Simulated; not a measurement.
Ti2Sn:

```xyz
6
Lattice="4.6530 0.0000 0.0000 -2.3265 4.0296 0.0000 0.0000 0.0000 5.7000" Properties=species:S:1:pos:R:3 pbc="T T T"
Sn    2.3265    1.3432    4.2750
Sn    0.0000    2.6864    1.4250
Ti    0.0000    0.0000    2.8500
Ti    0.0000    0.0000    0.0000
Ti    2.3265    1.3432    1.4250
Ti    0.0000    2.6864    4.2750
```

Program: an electronic-structure code. Alike in all runs: task band structure; potentials or basis built-in PAW; no spin polarisation; cell as given; k mesh 7 × 7 × 5; cutoff (eV) 420; smearing fermi-dirac 0.05 eV.

**Question.** Order these runs on this cell by their pressure, lowest first.
A. level PBEsol
B. level PBE
C. level LDA

**Answer.** C (-4.4 GPa), A (-0.5 GPa), B (4.3 GPa).

Caveats: the PAW data sets come from PBE, with cores solved anew for the run's functional, which leaves a small shift of forces and pressure (some runs).

Wall-clock times with 6 atoms in the input: PBEsol band structure, 15 s; PBE band structure, 16 s; LDA band structure, 26 s. They ran on one thread of Intel Xeon at 2.3 GHz. Each time covers all that its run computed. The hosts were shared, and the program was a development build.
